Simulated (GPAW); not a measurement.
# GaSb (F-43m) in GPAW: a series of runs, part 2 of 2

GPAW 26.7.0. The steps go on from the part before.

### 5 Electron localisation function, PBEsol

File run.py:

```python
from ase.dft.bandgap import bandgap
from ase.io import read, write
from ase.units import Bohr, GPa
from gpaw import GPAW, PW, setup_paths
from gpaw.elf import elf_from_dft_calculation

setup_paths.insert(0, '.')

atoms = read('POSCAR')

calc = GPAW(mode=PW(510),
            xc='PBEsol',
            kpts={'size': (4, 4, 4), 'gamma': True},
            occupations={'name': 'fermi-dirac', 'width': 0.01},
            nbands=18,
            convergence={'density': 1e-05, 'energy': 1e-05},
            maxiter=150,
            txt='gpaw.txt')
atoms.calc = calc
energy = atoms.get_potential_energy()
forces = atoms.get_forces()
stress = atoms.get_stress()
calc.write('gs.gpw')
write('result.traj', atoms)
print(f'Energy: {energy:.6f} eV')
print('Forces (eV/A):')
print(forces.round(4))
print('Stress (GPa):', (stress / GPa).round(3))
print('Fermi level:', round(calc.get_fermi_level(), 4), 'eV')
print(f'Gap: {bandgap(calc)[0]:.4f} eV, direct: {bandgap(calc, direct=True)[0]:.4f} eV')

# fields on the real-space grid
write('density.cube', atoms, data=calc.get_pseudo_density() * Bohr**3)
write('potential.cube', atoms, data=calc.get_electrostatic_potential())
write('elf.cube', atoms, data=elf_from_dft_calculation(calc).data)
```

File POSCAR:

```
GaSb
1.0
    0.0000000000      3.0590000000      3.0590000000
    3.0590000000      0.0000000000      3.0590000000
    3.0590000000      3.0590000000      0.0000000000
Sb Ga
1 1
Direct
    0.7500000000      0.7500000000      0.7500000000
    0.0000000000      0.0000000000      0.0000000000
```

On the command line:

```bash
$ gpaw-setup -f PBEsol Ga Sb
$ OMP_NUM_THREADS=1 python run.py
```

Wall time 9.5 s (1 thread of Arm Neoverse V1, shared host); peak memory 0.14 GiB.

The run converged. Its results:

```yaml
Free_energy: -8.2370 eV
Pressure: 0.0 GPa
Band_gap_on_the_k_mesh: 0.03 eV, direct
```

Levels at points of the mesh, in eV from the valence-band top:
```csv
k point,band 5,band 6,band 7,band 8,band 9,band 10,band 11,band 12,band 13,band 14
"(0.00, 0.00, 0.00)",-28.62,-11.47,0.00,0.00,0.00,0.03,2.78,2.78,2.78,5.67
"(0.50, 0.50, 0.00)",-28.62,-9.08,-6.79,-2.58,-2.58,0.86,1.16,8.71,8.71,10.03
"(0.50, 0.50, 0.50)",-28.62,-9.89,-6.37,-1.15,-1.15,0.37,3.73,3.73,6.35,9.28
```

Caveat: the k mesh is coarse (spacing up to 0.44 Å⁻¹), so the values aren't converged; the cutoff is short for stress and forces, so pressures can be off by a GPa or more; spin-orbit coupling is left out, which moves the levels of the heavy elements. Expect the measured gap to be larger: semilocal functionals such as PBEsol lack the derivative discontinuity.

### 6 Single point, PBE (volume scaled by 1.08)

File run.py:

```python
from ase.dft.bandgap import bandgap
from ase.io import read, write
from ase.units import GPa
from gpaw import GPAW, PW

atoms = read('GaSb.cif')

calc = GPAW(mode=PW(400),
            xc='PBE',
            kpts={'size': (6, 6, 6), 'gamma': True},
            occupations={'name': 'fermi-dirac', 'width': 0.05},
            nbands=18,
            convergence={'density': 1e-05, 'energy': 1e-05},
            maxiter=80,
            txt='gpaw.txt')
atoms.calc = calc
energy = atoms.get_potential_energy()
forces = atoms.get_forces()
stress = atoms.get_stress()
calc.write('gs.gpw')
write('result.traj', atoms)
print(f'Energy: {energy:.6f} eV')
print('Forces (eV/A):')
print(forces.round(4))
print('Stress (GPa):', (stress / GPa).round(3))
print('Fermi level:', round(calc.get_fermi_level(), 4), 'eV')
print(f'Gap: {bandgap(calc)[0]:.4f} eV, direct: {bandgap(calc, direct=True)[0]:.4f} eV')
```

File GaSb.cif:

```cif
data_GaSb
_cell_length_a 4.43849491
_cell_length_b 4.43849491
_cell_length_c 4.43849491
_cell_angle_alpha 60.00000000
_cell_angle_beta 60.00000000
_cell_angle_gamma 60.00000000
_space_group_name_H-M_alt 'P1'
_space_group_name_Hall 'P 1'
_space_group_IT_number 1
loop_
_space_group_symop_operation_xyz
'x,y,z'
loop_
_atom_site_label
_atom_site_type_symbol
_atom_site_symmetry_multiplicity
_atom_site_Wyckoff_symbol
_atom_site_fract_x
_atom_site_fract_y
_atom_site_fract_z
_atom_site_occupancy
Sb1 Sb 1 a 0.7500000000 0.7500000000 0.7500000000 1
Ga1 Ga 1 a 0.0000000000 0.0000000000 0.0000000000 1
```

Potentials or basis: GPAW PAW data sets (gpaw-data 1.2.1), pw.

On the command line:

```bash
$ OMP_NUM_THREADS=1 python run.py
```

Run time: 6.5 s. Hardware: 1 thread of Arm Neoverse V2, shared host; peak memory 0.14 GiB.

These settings aren't checked as converged: the numbers below hold their error.

What came out:

| Quantity | Value |
| --- | --- |
| Free energy | -7.5093 eV |
| Pressure | -3.0 GPa |
| Band gap on the k mesh | none (metal or under the smearing width) |

Caveat: the cutoff is short for stress and forces, so pressures can be off by a GPa or more.

### 7 Overview

| task | level | potentials or basis | cell | k mesh | cutoff (eV) | smearing | optimizer | fmax | max steps | convergence | eigensolver | mesh quality | gap on the mesh (eV) | pressure (GPa) | relaxed volume (Å³/atom) |
| --- | --- | --- | --- | --- | --- | --- | --- | --- | --- | --- | --- | --- | --- | --- | --- |
| relaxation of cell and atoms | revPBE+D3(BJ) | the program's PAW data sets (release 1.2.1) made for this functional, pw | relaxed | 8 × 8 × 8 | 600 | fermi-dirac 0.05 eV | BFGS | 0.02 eV/Å | 100 | density=1e-05 forces=0.0001 | - | not flagged | 0.22 | 0.0 | 28.41 |
| relaxation of cell and atoms | revPBE+D4 | the program's PAW data sets (release 1.2.1) made for this functional, pw | relaxed | 8 × 8 × 8 | 600 | fermi-dirac 0.05 eV | FIRE | 0.05 eV/Å | 60 | density=1e-05 forces=0.0001 | - | not flagged | 0.22 | -0.2 | 28.38 |
| relaxation of cell and atoms | BLYP+D3(BJ) | PAW data sets generated in the run's folder for this functional, pw | relaxed | 8 × 8 × 8 | 600 | fermi-dirac 0.05 eV | BFGS | 0.02 eV/Å | 40 | density=1e-05 forces=0.0001 | davidson | not flagged | none | 0.0 | 28.74 |
| electron localisation function | PBEsol | PAW data sets generated in the run's folder for this functional, pw | as given | 4 × 4 × 4 | 510 | fermi-dirac 0.01 eV | - | - | - | - | - | coarse | 0.03 | 0.0 | - |

Alike in all rows: no spin polarisation.

Caveats: some runs use coarse meshes; the real-space grid changes only in steps as the cell moves (some runs); spin-orbit coupling is left out, which moves the levels of the heavy elements (some runs); pairwise dispersion overbinds metals, which lowers pressure and volume (some runs); this crystal is a semiconductor, whose small gap the functional closes, so the metal is an error of the method (some runs); the cutoff is short for stress and forces, so pressures can be off by a GPa or more (some runs).

Absolute energies hang on the potentials; compare differences alone.
